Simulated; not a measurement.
# Stress against strain in TePd

```xyz
4
Lattice="4.1521 0.0000 0.0000 -2.0760 3.5958 0.0000 0.0000 0.0000 5.6719" Properties=species:S:1:pos:R:3 pbc="T T T"
Te    0.0000    2.3972    1.4180
Te    2.0760    1.1986    4.2539
Pd    0.0000    0.0000    0.0000
Pd    0.0000    0.0000    2.8359
```

Atom numbers follow the list: Te1, Te2, Pd3, Pd4.

The cell is COD entry 9008909, as deposited and not checked against the literature; nothing was relaxed.

Spin polarisation is left out, and whether a magnetic state lies lower isn't shown here.

Spin–orbit coupling is left out, though it moves levels of the heavy atoms by tenths of an eV or more.

The calculation used DFT, PBEsol, all-electron LAPW, scalar-relativistic.

Numerical set-up: a Γ-centred 11×11×7 k mesh, Fermi–Dirac smearing of 0.03 eV, basis error target 1 meV/atom, no spin polarisation.

The strain is applied along the Cartesian axes of the cell as listed (the other components stay zero). Fractional coordinates are held (clamped ions).

σ is the change of stress from the unstrained cell, whose pressure is -0.78 GPa (positive in compression); in σ tension is positive, so slopes are stress–strain coefficients at that pressure. In a metal the k mesh adds noise.

Only quantities that a quadratic follows smoothly over the whole series are listed; rougher ones are left out.

```csv
εzz,σzz (GPa),σxx (GPa)
-0.0200,-3.51,-1.76
0.0000,0.00,0.00
0.0100,1.53,0.81
0.0200,2.91,1.59
```

Q: Fit the series and read off the stiffness at zero strain.

A: Least-squares fits y = p0 + p1 x + p2 x² to the rows give σzz (GPa): p1 = 160, p2 = -750; σxx (GPa): p1 = 83.7, p2 = -210. So C33 = 160 GPa and C13 = 84 GPa, for these axes.

Q: One run, at εzz = -0.0100, is withheld. Predict its row.

A: The fits give -1.68, -0.86; the run gave -1.67, -0.86.

Time and hardware: 5 timed runs behind this (inputs of 4 atoms) took 99 s to 2.4 min of wall time each (median 1.7 min), on one thread of Arm Neoverse V2. Launch command: `dft run input.yaml --threads 1 --pin off --max-ram 4096MiB --backend cpu --events-out ev --progress --plain --runs-dir out`. The hosts were shared, so the times are rough. The program was a development build.
